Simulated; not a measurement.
# NaFeO2 (R-3m): notebook

One crystal, NaFeO2, is run at these levels: LDA, PBE, PBEsol; tasks: single point.

Everything below comes from runs of the program. Logs are shortened: lines on timing, memory, paths and dates and some standing lists are left out, and cuts for length are marked.

### 1 The cell of the first run

Symmetry: R-3m, No. 166, trigonal system. The conventional cell has a = 2.956 Å, b = 2.956 Å, c = 15.684 Å, α = 90.00°, β = 90.00°, γ = 120.00°. Fe (site symmetry -3m) is surrounded by 6 O at 2.01 Å. Around Na (site symmetry -3m) lie 6 O at 2.30 Å. O (site symmetry 3m) has 3 Fe at 2.01 Å and 3 Na at 2.30 Å as nearest neighbours.

The cell is a database's computed one.

### 2 Single point, LDA, collinear spin, ferromagnetic start, 9.89 Å³/atom (volume scaled by 0.94)

Input file input.yaml:

```yaml
crystal:
  lattice:
    - [1.4781983715, 0.8534382277, 5.2281046622]
    - [-1.4781983715, 0.8534382277, 5.2281046622]
    - [0.0, -1.7068764554, 5.2281046622]
  atoms:
    - { symbol: Fe, position: [0.5, 0.5, 0.5], spin: 3.0 }
    - { symbol: Na, position: [0.0, 0.0, 0.0] }
    - { symbol: O, position: [0.23486116, 0.23486116, 0.23486116] }
    - { symbol: O, position: [0.76513884, 0.76513884, 0.76513884] }
hamiltonian:
  xc: lda
  pseudopotentials: { kind: paw }
magnetization:
  spin_polarized: true
kpoints:
  mp_grid: { grid: [10, 10, 10] }
scf:
  occupations: { method: fermi_dirac, width: 0.05 }
output:
  forces: true
  stress: true
  eigenvalues: true
```

Potentials or basis: built-in PAW.

Run with:

```console
$ dft run input.yaml --threads 2 --pin off --max-ram 5632MiB --backend cpu --events-out ev --progress --plain --runs-dir out
```

Standard output:

```text
Warning: RAYON_NUM_THREADS=2 ignored (pool sized by the plan → 2); use --threads N
basis.fft_grid_basis auto: the FFT boxes are laid along the combinations [[1, 0, -1], [0, 1, -1], [0, 0, 1]] of the cell's own vectors, 2.956, 2.956 and 5.500 Å long. The dense box has 20×20×40 points. Along the cell's own vectors, as sized, it would have 40×40×40, 4.00 times as many. Of the 12 symmetry operations that the crystal satisfies within crystal.symmetry.tolerance (time reversal apart; of a slab, those that keep its plane) the dense box along the cell's own vectors carries 12, and the one as laid loses 8 of those. basis.fft_grid_basis: typed keeps the cell's own vectors: state it where this run's energies or levels are differenced outside the engine with another run's, or held beside a run that keeps those vectors.
Engine: dft, aarch64-unknown-linux-gnu
Pseudopotentials: kind: paw
Pseudopotential: Fe, paw, valence charge 16, recommended cutoff 420 eV (normal), Fe.paw
Pseudopotential: Na, paw, valence charge 9, recommended cutoff 420 eV (normal), Na.paw
Pseudopotential: O, paw, valence charge 6, recommended cutoff 420 eV (normal), O.paw
Functional definition: SPW92
  exchange = slater_x
  correlation = pw_c
Crystal: 4 atoms, lattice volume = 39.573 Å³
Basis set: ecut = 420 eV, 773 PW (Γ), FFT grids on a1−a3, a2−a3, a3
Bands: 24, of which v1, the nominal top of the filled ones, is band 19 counted from 1 (18 counted from 0)
Symmetry: 12 space group operations
Space group: R-3m (ITA 166), of the structure as read, at distance tolerance 3.4e-5 Å
Magnetic group: BNS 166.97 (UNI 1327), of the structure as read, at distance tolerance 3.4e-5 Å
k-points: 116 of 1000
Non-local potential: Fe, projectors of the file, l = 0: 3, l = 1: 2, l = 2: 3, l = 3: 1
Non-local potential: Na, projectors of the file, l = 0: 3, l = 1: 2, l = 2: 1
Non-local potential: O, projectors of the file, l = 0: 2, l = 1: 2, l = 2: 1
PAW form: soft (Blöchl's): semilocal exchange-correlation on the pseudo side does not see the compensation charge
PAW frozen core: Fe, regenerated for the run's functional, and the local potential with it (the file was generated under x = pbe(κ = 0.804, μ = 0.2195149727645171), c = pbe(β = 0.06672455060314922))
PAW frozen core: Na, regenerated for the run's functional, and the local potential with it (the file was generated under x = pbe(κ = 0.804, μ = 0.2195149727645171), c = pbe(β = 0.06672455060314922))
PAW frozen core: O, regenerated for the run's functional, and the local potential with it (the file was generated under x = pbe(κ = 0.804, μ = 0.2195149727645171), c = pbe(β = 0.06672455060314922))
PAW one-centre angular grid: Fe, 590 points (default); XC on 64 Gauss nodes
PAW one-centre angular grid: Na, 110 points (default); XC on 64 Gauss nodes
PAW one-centre angular grid: O, 110 points (default); XC on 64 Gauss nodes
Initial density: superposition of atomic densities (chi_scale 0.1, normalization cell, long waves kept (reshape's long-wave potential 0.10 eV rms))
Starting moments: Σ|m| = 3 μB on 1 of 4 sites
Initial wavefunctions: pseudopotential atomic-orbital guess
Functional: x = slater, c = lda
SCF iter   1: F=—  HF=-6998.036995 eV  |F-HF|=—  |Δ(HF+E_count)|=         —  Δρ=1.43e-1 (↑9.34e-2 ↓1.43e-1)  dr2=4.64e0  dr2_m=3.61e0  M=1.093 μB ∫|m|=1.265 μB  β_m=0.30  ethr=3.10e-3  ⟨swp⟩=5.4  Hψ=21194  notcnv=0
Mixer restart at iter 1: flushing history
[... 14 lines left out ...]
SCF iter  12: F=—  HF=-6997.672331 eV  |F-HF|=—  |Δ(HF+E_count)|=   2.09e-7  Δρ=1.17e-5 (↑1.13e-5 ↓1.17e-5)  dr2=2.39e-7  dr2_m=1.17e-9  M=1.001 μB ∫|m|=1.040 μB  β_m=0.97  ethr=8.05e-9  ⟨swp⟩=2.0  Hψ=8305  notcnv=0  defer=22
SCF iter  13: F=-6997.672331 eV  HF=-6997.672331 eV  |F-HF|=5.48e-8  |Δ(HF+E_count)|=   3.35e-8  Δρ=8.06e-6 (↑5.94e-6 ↓8.06e-6)  dr2=6.58e-8  dr2_m=1.79e-9  M=1.001 μB ∫|m|=1.040 μB  ethr=2.70e-10  ⟨swp⟩=2.8  Hψ=19991  notcnv=0
SCF 1 converged in 13 iterations: F = -6997.672331 eV  dr2 = 6.58e-8
SCF converged after 13 iterations
Magnetization: 1.0005 μB (19.0003 up, 17.9997 down)
Absolute magnetization: 1.0413 μB (∫|ρ↑−ρ↓|, with the PAW one-centre terms)
Spin contamination: 0.0089 ħ² per cell (⟨S²⟩ above its minimum at these occupations)
Per-site moments (μB) at R_I (Å): [(0.9135532434487188, 0.8309020620721984), (-0.0002152977397347801, 0.9495397107679782), (0.002311040434061019, 0.8309020620721984), (0.0023110404340608965, 0.8309020620721986)]
Free energy (F): -6997.672331 eV
Harris-Foulkes:  -6997.672331 eV  (|F-HF|=5.48e-8)
Internal energy: -6997.634082 eV  (E = F + TS)
E sigma→0 (E₀):  -6997.653207 eV
Entropy (-TS):   -0.038249 eV (-9.562 meV/atom)
Fermi energy:    10.435464 eV
--- Per-component energies (eV) ---
  E_band       = -485.508669
  E_kinetic    = 813.679314
  E_local      = -4399.322502  (includes V_loc(G=0)·N_el)
  E_nonlocal   = 439.393424
  E_hartree    = 1726.579419
  E_xc         = -299.040845
  E_vxc        = -386.070490  (∫ρ·V_xc dr)
  E_paw        = -1840.969144  (= ΣΔE_a)
  E_vpaw       = -406.340396  (= ΣTr[D̂ρ^β])
  E_aug_tail   = 0.005615  (compensation charges beyond the density's cutoff)
  E_ewald      = -3438.695632
  E_core_change = 0.736269  (= ΣΔE_core)
  E_smearing   = -0.038249  (= −TS)
  E_closure    = -0.000000  (closes the sum)
  Σ components = -6997.672331   (vs F -6997.672331, Δ=0.00e0)
--- Forces (eV/Å), atoms counted from 1 ---
  atom   1  Fe    -0.00000000     0.00000000     0.00000000
  atom   2  Na     0.00000000     0.00000000    -0.00000000
  atom   3  O      0.00000000    -0.00000000    -1.73649280
  atom   4  O      0.00000000     0.00000000     1.73649280
  max |Σ_I F_I| component: 2.22e-16 eV/Å
--- Stress (GPa, compression-positive) ---
      -21.088665       0.000000       0.000000
        0.000000     -21.088665      -0.000000
        0.000000      -0.000000     -18.278043
  P = ⅓ Tr σ = -20.1518 GPa (-201.518 kbar)
--- Band table (eV; the first three rows and the last of 232) ---
  k-point 0 ↑: bands = ["-76.9060", "-43.3662", "-43.2996", "-43.2996", "-40.2831", "-12.9152", "-12.7024", "-12.7024", "-9.2416", "-7.6808", "3.4006", "5.0465", "5.0465", "7.4976", "7.7553", "7.7553", "8.7703", "8.7703", "9.3675", "11.5285", "11.5285", "13.4947", "17.3615", "19.4543"]
  k-point 1 ↑: bands = ["-76.9054", "-43.3652", "-43.3062", "-43.3011", "-40.2800", "-12.9016", "-12.7376", "-12.7084", "-9.1296", "-7.6876", "3.5574", "4.8986", "5.0969", "7.0866", "7.4655", "7.5655", "8.9023", "9.0194", "9.4272", "11.3080", "11.4838", "13.9678", "17.7949", "19.5709"]
  k-point 2 ↑: bands = ["-76.9037", "-43.3625", "-43.3234", "-43.3052", "-40.2721", "-12.8668", "-12.8251", "-12.7239", "-8.8317", "-7.7017", "3.9644", "4.6210", "5.2191", "5.8906", "7.0118", "7.5412", "8.9236", "9.3386", "9.5574", "10.9303", "11.4108", "15.0831", "18.6363", "19.9410"]
  k-point 115 ↓: bands = ["-75.8348", "-42.3144", "-42.2667", "-42.2667", "-40.2832", "-12.9470", "-12.7027", "-12.7027", "-8.9131", "-7.9879", "4.3952", "5.3580", "5.3580", "6.1675", "7.6852", "7.6852", "9.6417", "9.6417", "10.4482", "12.1220", "12.1220", "15.5167", "16.1206", "19.1820"]
```

It took 12 s on 2 threads of Arm Neoverse V1, shared host; peak memory 0.44 GiB.

What came out:

* Free energy: -6997.6723 eV
* Pressure: -20.2 GPa
* Largest force: 1.736 eV/Å
* Band gap on the k mesh: none (metal or under the smearing width)
* Net moment: 1.00 μB per cell
* Absolute moment: 1.04 μB per cell
* Site moments: Fe +0.91; Na -0.00; O +0.00 μB

Caveat: the pressure holds a Pulay correction of +0.8 GPa for the finite cutoff; a cell with one magnetic atom can't hold antiferromagnetic order, which such compounds often take; semilocal functionals often make such compounds metallic where correlation or magnetic order opens a gap, which also shifts bond lengths; the PAW data sets come from PBE, with cores solved anew for the run's functional, which leaves a small shift of forces and pressure; forces of over 1 eV/Å show positions far from the minimum, so gaps and moduli don't describe the material at rest.

### 3 Single point, LDA, collinear spin, ferromagnetic start, 10.10 Å³/atom (volume scaled by 0.96)

Changes to input.yaml since step 2:

```diff
@@ -2,5 +2,5 @@
   lattice:
-    - [1.4781983715, 0.8534382277, 5.2281046622]
-    - [-1.4781983715, 0.8534382277, 5.2281046622]
-    - [0.0, -1.7068764554, 5.2281046622]
+    - [1.4886085622, 0.8594485541, 5.2649235138]
+    - [-1.4886085622, 0.8594485541, 5.2649235138]
+    - [0.0, -1.7188971082, 5.2649235138]
   atoms:
```

Potentials or basis: built-in PAW.

Run with:

```console
$ dft run input.yaml --threads 2 --pin off --max-ram 5632MiB --backend cpu --events-out ev --progress --plain --runs-dir out
```

It took 44 s on 2 threads of Arm Neoverse V1, shared host; peak memory 0.82 GiB.

It converged, with:

- Free energy: -6997.5602 eV
- Pressure: -22.5 GPa
- Largest force: 1.832 eV/Å
- Band gap on the k mesh: none (metal or under the smearing width)
- Net moment: 1.00 μB per cell
- Absolute moment: 1.05 μB per cell
- Site moments: Fe +0.92; Na -0.00; O -0.00 μB

Caveat: the pressure holds a Pulay correction of +0.8 GPa for the finite cutoff; a cell with one magnetic atom can't hold antiferromagnetic order, which such compounds often take; semilocal functionals often make such compounds metallic where correlation or magnetic order opens a gap, which also shifts bond lengths; the PAW data sets come from PBE, with cores solved anew for the run's functional, which leaves a small shift of forces and pressure; forces of over 1 eV/Å show positions far from the minimum, so gaps and moduli don't describe the material at rest.

### 4 Single point, PBE, collinear spin, ferromagnetic start, 9.89 Å³/atom (volume scaled by 0.94)

Changes to input.yaml since step 3:

```diff
@@ -2,5 +2,5 @@
   lattice:
-    - [1.4886085622, 0.8594485541, 5.2649235138]
-    - [-1.4886085622, 0.8594485541, 5.2649235138]
-    - [0.0, -1.7188971082, 5.2649235138]
+    - [1.4781983715, 0.8534382277, 5.2281046622]
+    - [-1.4781983715, 0.8534382277, 5.2281046622]
+    - [0.0, -1.7068764554, 5.2281046622]
   atoms:
@@ -11,3 +11,3 @@
 hamiltonian:
-  xc: lda
+  xc: pbe
   pseudopotentials: { kind: paw }
```

Run with:

```console
$ dft run input.yaml --threads 2 --pin off --max-ram 5632MiB --backend cpu --events-out ev --progress --plain --runs-dir out
```

Wall time 55 s (2 threads of Arm Neoverse V1, shared host); peak memory 0.82 GiB.

Results (log left out):

```yaml
Free_energy: -7102.2005 eV
Pressure: -6.6 GPa
Largest_force: 1.243 eV/Å
Band_gap_on_the_k_mesh: none (metal or under the smearing width)
Net_moment: 1.00 μB per cell
Absolute_moment: 1.06 μB per cell
Site_moments: Fe +0.91; Na +0.00; O +0.00 μB
```

Caveat: the pressure holds a Pulay correction of +0.6 GPa for the finite cutoff; a cell with one magnetic atom can't hold antiferromagnetic order, which such compounds often take; semilocal functionals often make such compounds metallic where correlation or magnetic order opens a gap, which also shifts bond lengths; forces of over 1 eV/Å show positions far from the minimum, so gaps and moduli don't describe the material at rest.

### 5 Single point, PBEsol, collinear spin, ferromagnetic start, 9.89 Å³/atom (volume scaled by 0.94)

Changes to input.yaml since step 4:

```diff
@@ -11,3 +11,3 @@
 hamiltonian:
-  xc: pbe
+  xc: pbesol
   pseudopotentials: { kind: paw }
```

Run with:

```console
$ dft run input.yaml --threads 2 --pin off --max-ram 5632MiB --backend cpu --events-out ev --progress --plain --runs-dir out
```

It took 57 s on 2 threads of Arm Neoverse V1, shared host; peak memory 0.82 GiB.

The run converged. Its results:

| Item | Value |
| --- | --- |
| Free energy | -7046.8253 eV |
| Pressure | -13.5 GPa |
| Largest force | 1.550 eV/Å |
| Band gap on the k mesh | none (metal or under the smearing width) |
| Net moment | 1.00 μB per cell |
| Absolute moment | 1.05 μB per cell |
| Site moments | Fe +0.91; Na -0.00; O +0.00 μB |

Caveat: the pressure holds a Pulay correction of +0.7 GPa for the finite cutoff; a cell with one magnetic atom can't hold antiferromagnetic order, which such compounds often take; semilocal functionals often make such compounds metallic where correlation or magnetic order opens a gap, which also shifts bond lengths; the PAW data sets come from PBE, with cores solved anew for the run's functional, which leaves a small shift of forces and pressure; forces of over 1 eV/Å show positions far from the minimum, so gaps and moduli don't describe the material at rest.
